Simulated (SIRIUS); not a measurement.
# NbRu (P4/mmm) in SIRIUS: reference runs, part 2 of 2

SIRIUS 7.12.0. Earlier steps stand in the parts before.

**3. Single point, PBEsol (atoms moved at random, drawn with an rms of 0.05 Å)**

sirius.json

```json
{
  "control": {
    "processing_unit": "cpu",
    "verbosity": 2,
    "num_bands_to_print": 23,
    "print_forces": true,
    "print_stress": true
  },
  "parameters": {
    "electronic_structure_method": "pseudopotential",
    "xc_functionals": ["XC_GGA_X_PBE_SOL", "XC_GGA_C_PBE_SOL"],
    "gk_cutoff": 9.2,
    "pw_cutoff": 18.4,
    "ngridk": [9, 9, 8],
    "shiftk": [0, 0, 0],
    "smearing": "fermi_dirac",
    "smearing_width": 0.0018374661,
    "num_bands": 23,
    "num_mag_dims": 0,
    "num_dft_iter": 100,
    "energy_tol": 1e-08,
    "density_tol": 1e-06
  },
  "iterative_solver": {
    "type": "davidson",
    "min_tolerance": 1e-10
  },
  "mixer": {
    "type": "anderson",
    "beta": 0.7,
    "max_history": 8
  },
  "settings": {
    "tol_ne": 1e-10,
    "pseudo_grid_cutoff": 6.5
  },
  "unit_cell": {
    "lattice_vectors": [
      [1.0, 0.0, 0.0],
      [0.0, 1.0, 0.0],
      [0.0, 0.0, 1.126666666667]
    ],
    "lattice_vectors_scale": 5.6691783739,
    "atom_coordinate_units": "lattice",
    "atom_types": ["Ru", "Nb"],
    "atom_files": {
      "Ru": "Ru.json",
      "Nb": "Nb.json"
    },
    "atoms": {
      "Ru": [
        [0.497611, 0.511628, 0.510259]
      ],
      "Nb": [
        [-0.011789, -0.003151, -0.009431]
      ]
    }
  }
}
```

Potentials or basis: PseudoDojo 0.4.1 PBEsol standard (scalar relativistic).

The run is started by

```sh
$ upf_to_json Ru.upf
$ upf_to_json Nb.upf
$ OMP_NUM_THREADS=1 sirius.scf --input=sirius.json --output=out.json --task=0
```

Standard output:

```text
[info] SIRIUS version : 7.12.0
[info] number of MPI ranks           : 1
[info] MPI grid                      : 1 1
[info] maximum number of OMP threads : 1
[fft] FFT context for density and potential
[fft] =====================================
[fft]   comm size                             : 1
[fft]   plane wave cutoff                     : 18.4
[fft]   grid size                             : 36 36 40   total : 51840
[fft]   grid limits                           : -17 18   -17 18   -19 20
[fft]   number of G-vectors within the cutoff : 10789
[fft]   local number of G-vectors             : 10789
[fft]   number of G-shells                    : 1625
[fft] FFT context for coarse grid
[fft] =====================================
[fft]   comm size                             : 1
[fft]   plane wave cutoff                     : 18.4
[fft]   grid size                             : 36 36 40   total : 51840
[fft]   grid limits                           : -17 18   -17 18   -19 20
[fft]   number of G-vectors within the cutoff : 10789
[fft]   local number of G-vectors             : 10789
[fft]   number of G-shells                    : 1625
[unit cell] lattice vectors
[unit cell]   a1 :       5.6691783739      0.0000000000      0.0000000000
[unit cell]   a2 :       0.0000000000      5.6691783739      0.0000000000
[unit cell]   a3 :       0.0000000000      0.0000000000      6.3872743013
[unit cell] reciprocal lattice vectors
[unit cell]   b1 :       1.1083061588      0.0000000000      0.0000000000
[unit cell]   b2 :       0.0000000000      1.1083061588      0.0000000000
[unit cell]   b3 :       0.0000000000      0.0000000000      0.9837036913
[unit cell] unit cell volume :       205.28433533 [a.u.^3]
[unit cell] 1/sqrt(omega)    :         0.06979464
[unit cell] MT volume        :         0.00000000 ( 0.00%)
[unit cell] IT volume        :       205.28433533 (100.00%)
[unit cell] number of atom types : 2
[unit cell] type id : 0 symbol : Ru mt_radius :  15.830000 num_atoms : 1
[unit cell] type id : 1 symbol : Nb mt_radius :  16.590000 num_atoms : 1
[unit cell] total number of atoms : 2
[unit cell] number of symmetry classes : 2
[unit cell] number of PAW atoms : 0
[unit cell] atom id  type id  class id             position                      vector_field
[unit cell] ------------------------------------------------------------------------------------------
[unit cell]      0        0        0      0.49761   0.51163   0.51026      0.00000   0.00000   0.00000
[unit cell]      1        1        1     -0.01179  -0.00315  -0.00943      0.00000   0.00000   0.00000
[unit cell] atom id         position (Cartesian, a.u.)
[unit cell] ---------------------------------------------
[unit cell]      0       2.821046    2.900510    3.259164
[unit cell]      1      -0.066834   -0.017864   -0.060238
[unit cell] class id : 0 atom id : 0
[unit cell] class id : 1 atom id : 1
[unit cell] minimum bond length:     4.971356
[unit cell] total number of pseudo wave-functions: 20
[... 336 lines left out ...]
[diagonalize] ik:  321   -1.874336   -1.222874   -0.777376   -0.777302   -0.775757   -0.358981   -0.358804   -0.350471    0.662852    0.668258    0.683019    0.694692    0.702458    0.706006    0.787923    0.822295    0.915100    0.953825    1.099320    1.150275    1.170963    1.191207    1.244502
[diagonalize] ik:  322   -1.874455   -1.223386   -0.777616   -0.776101   -0.775753   -0.358942   -0.354016   -0.350472    0.658295    0.659700    0.671236    0.672912    0.721435    0.728072    0.783219    0.826900    0.894962    0.934119    1.106815    1.111080    1.133022    1.191096    1.273918
[diagonalize] ik:  323   -1.874636   -1.224167   -0.778070   -0.776505   -0.773394   -0.359006   -0.350492   -0.346363    0.628753    0.634132    0.666991    0.668588    0.761311    0.763414    0.776841    0.831025    0.859393    0.929581    1.047207    1.051819    1.169004    1.194623    1.295292
[diagonalize] ik:  324   -1.874796   -1.224851   -0.778469   -0.776893   -0.771269   -0.359064   -0.350501   -0.339451    0.599742    0.608356    0.672370    0.673508    0.767788    0.795674    0.808184    0.837462    0.843269    0.929551    0.986190    0.990667    1.202544    1.204820    1.273093
[find] Charges and magnetic moments
[find] --------------------------------------------------------------------------------
[find] total charge          : 29.000000
[find] Energy
[find] --------------------------------------------------------------------------------
[find] valence_eval_sum               :      -4.06168706
[find] <rho|V^{XC}>                   :     -23.93170426
[find] <rho|E^{XC}>                   :     -30.00577372
[find] <mag|B^{XC}>                   :       0.00000000
[find] <rho|V^{H}>                    :      45.51509449
[find] one-electron contribution      :     -25.64507729 (Ha),     -51.29015459 (Ry)
[find] hartree contribution           :      22.75754725
[find] xc contribution                :     -30.00577372
[find] ewald contribution             :    -130.39380450
[find] PAW contribution               :       0.00000000
[find] smearing (-TS)                 :      -0.00086727
[find] SCF correction                 :      -0.00000246
[find] Total energy                   :    -163.28711073 (Ha),    -326.57422145 (Ry)
[find] Free energy (E-TS)             :    -163.28797800 (Ha),    -326.57595599 (Ry)
[find] band gap (eV)                  :       0.00000000
[find] Efermi                         :       0.79974778
[find] iteration : 16, RMS (target) : 6.2198e-07 (1.0000e-06) , energy difference (target) : 1.1778e-10 (1.0000e-08)
[find] bands are converged : true
[find] iterative solver converged : false
[find] converged after 17 SCF iterations!
[find] Charges and magnetic moments
[find] --------------------------------------------------------------------------------
[find] total charge          : 29.000000
[find] Energy
[find] --------------------------------------------------------------------------------
[find] valence_eval_sum               :      -4.06168706
[find] <rho|V^{XC}>                   :     -23.93170426
[find] <rho|E^{XC}>                   :     -30.00577372
[find] <mag|B^{XC}>                   :       0.00000000
[find] <rho|V^{H}>                    :      45.51509449
[find] one-electron contribution      :     -25.64507729 (Ha),     -51.29015459 (Ry)
[find] hartree contribution           :      22.75754725
[find] xc contribution                :     -30.00577372
[find] ewald contribution             :    -130.39380450
[find] PAW contribution               :       0.00000000
[find] smearing (-TS)                 :      -0.00086727
[find] SCF correction                 :      -0.00000246
[find] Total energy                   :    -163.28711073 (Ha),    -326.57422145 (Ry)
[find] Free energy (E-TS)             :    -163.28797800 (Ha),    -326.57595599 (Ry)
[find] band gap (eV)                  :       0.00000000
[find] Efermi                         :       0.79974778
[ground_state] === stress tensor components [kbar] ===
[ground_state] === stress_kin ===
[ground_state] -48516.242464   -0.404724    5.439895
[ground_state]    -0.404724-48516.921054    8.234027
[ground_state]     5.439895    8.234027-48551.413186
[ground_state] === stress_har ===
[ground_state] -11166.041698  -10.511662  -22.311658
[ground_state]   -10.511662-11131.844246  -35.120243
[ground_state]   -22.311658  -35.120243-10317.854917
[ground_state] === stress_ewald ===
[ground_state] 61946.535550  -28.577366  -62.300790
[ground_state]   -28.57736662013.663216  -97.709043
[ground_state]   -62.300790  -97.70904362918.048315
[ground_state] === stress_vloc ===
[ground_state] 17616.751075   38.415860   77.646115
[ground_state]    38.41586017518.850718  122.178146
[ground_state]    77.646115  122.17814615779.967604
[ground_state] === stress_xc ===
[ground_state] -8577.506805   -0.026126   -0.031315
[ground_state]    -0.026126-8577.480862   -0.050294
[ground_state]    -0.031315   -0.050294-8578.226104
[ground_state] === stress_core ===
[ground_state] 19331.803667   -0.033003   -0.164269
[ground_state]    -0.03300319331.896943   -0.252862
[ground_state]    -0.164269   -0.25286219325.608967
[ground_state] === stress_nonloc ===
[ground_state] -30698.683825    0.696182    1.393962
[ground_state]     0.696182-30699.331756    2.173693
[ground_state]     1.393962    2.173693-30616.616648
[ground_state] === stress_us_nl ===
[ground_state] -30698.683825    0.696182    1.393962
[ground_state]     0.696182-30699.331756    2.173693
[ground_state]     1.393962    2.173693-30616.616648
[ground_state] === stress_total ===
[ground_state]   -63.384499   -0.440839   -0.328060
[ground_state]    -0.440839  -61.167040   -0.546576
[ground_state]    -0.328060   -0.546576  -40.485969
[ground_state] ==== total Forces in Ha/bohr =====
[ground_state] atom:    0, force:      -0.0027661     -0.0042860     -0.0053487
[ground_state] atom:    1, force:       0.0027658      0.0042856      0.0053482
[ground_state] ==== ultrasoft contribution from Qij =====
[ground_state] atom:    0, force:       0.0000000      0.0000000      0.0000000
[ground_state] atom:    1, force:       0.0000000      0.0000000      0.0000000
[ground_state] ==== non-local contribution from Beta-projector =====
[ground_state] atom:    0, force:       0.0070955      0.0110917      0.0257785
[ground_state] atom:    1, force:      -0.0038940     -0.0060763     -0.0091939
[ground_state] ==== contribution from local potential =====
[ground_state] atom:    0, force:       0.1783227      0.2799631      0.6922878
[ground_state] atom:    1, force:      -0.1815026     -0.2849448     -0.7083262
[ground_state] ==== contribution from core density =====
[ground_state] atom:    0, force:      -0.0005892     -0.0009221     -0.0020047
[ground_state] atom:    1, force:       0.0005674      0.0008881      0.0014587
[ground_state] ==== Ewald forces from ions =====
[ground_state] atom:    0, force:      -0.1875949     -0.2944185     -0.7214091
[ground_state] atom:    1, force:       0.1875949      0.2944185      0.7214091
[~DFT_ground_state] local op. applied: 254915
[~DFT_ground_state] evp. work count: 43765.7
[~DFT_ground_state] number of iterative solver steps: 11679
```

Hardware: 1 thread of Intel Xeon 6975P-C (Granite Rapids), shared host.

Results:

| Property | Result |
| --- | --- |
| Free energy | -4443.2922 eV |
| Pressure | 5.5 GPa |
| Largest force | 0.380 eV/Å |
| Band gap on the k mesh | none (metal or under the smearing width) |

Forces on the atoms (eV/Å):
```
Ru  -0.142 -0.220 -0.275
Nb   0.142  0.220  0.275
```

Stress tensor (GPa, compression positive):
```
6.34 0.04 0.03
0.04 6.12 0.05
0.03 0.05 4.05
```
